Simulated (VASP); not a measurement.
Runs of VASP 6.6.1 on HfTe2. Symmetry: P-3m1, No. 164, trigonal system. The conventional cell has a = 3.992 Å, b = 3.992 Å, c = 7.032 Å, α = 90.00°, β = 90.00°, γ = 120.00°. Hf (site symmetry -3m) is surrounded by 6 Te at 2.89 Å. Te (site symmetry 3m) is surrounded by 3 Hf at 2.89 Å. The cell is a database's computed one.

| task | level | potentials or basis | cutoff (eV) | smearing | gap on the mesh (eV) | pressure (GPa) | V0 of scaled cells (Å³/atom) | B0 (GPa) | largest force (eV/Å) |
| --- | --- | --- | --- | --- | --- | --- | --- | --- | --- |
| single point | PBE | VASP PAW PBE potentials, release 64 (Hf_pv, Te) | 520 | fermi-dirac 0.05 eV | none | 0.5 | - | - | 0.20 |
| single point | PBE | VASP PAW PBE potentials, release 64 (Hf_sv_GW, Te_GW) | 550 | gaussian 0.05 eV | none | 0.5 | - | - | 0.21 |
| equation of state | PBE | VASP PAW PBE potentials, release 64 (Hf_pv, Te) | 520 | fermi-dirac 0.05 eV | - | - | 32.64 | 58 | - |
| equation of state | PW91+D3(BJ) | VASP PAW PBE potentials, release 64 (Hf_pv, Te) | 520 | fermi-dirac 0.1 eV | - | - | (b) | (a) | - |

Alike in all rows: no spin polarisation; cell as given; k mesh 8 × 8 × 4.

Task: Estimate the missing entries.

Result: (a) 61; (b) 31.99.

Caveats: this functional lacks dispersion, which binds the layers, so the pressure and a relaxed spacing across them are unreliable (some runs); the cell was scaled at fixed shape and fractional positions, which overstates the stiffness of a crystal with free parameters, most of all of layers and chains (some runs); the PAW data sets were made with another functional, which shifts forces and pressure a little (some runs).

A k mesh can miss the band edges, and the runs leave out spin-orbit coupling on Hf, Te.

A gap of «none» marks a metal or a gap under the smearing width.

The runs don't all hold the same shells in valence.

Wall time of the runs with 3 atoms in the input: PBE single point (2 runs), 61 to 63 s each; PW91+D3(BJ) equation of state, 4.5 min; PBE equation of state, 6.6 min. They ran on one MPI rank of Intel Xeon Platinum 8488C (Sapphire Rapids) or Intel Xeon Platinum 8559C (Emerald Rapids). Launch command of the longest: `mpirun -np 1 vasp_std > vasp.out`. This isn't a like-for-like benchmark. The hosts were shared with other jobs, which can slow a run.
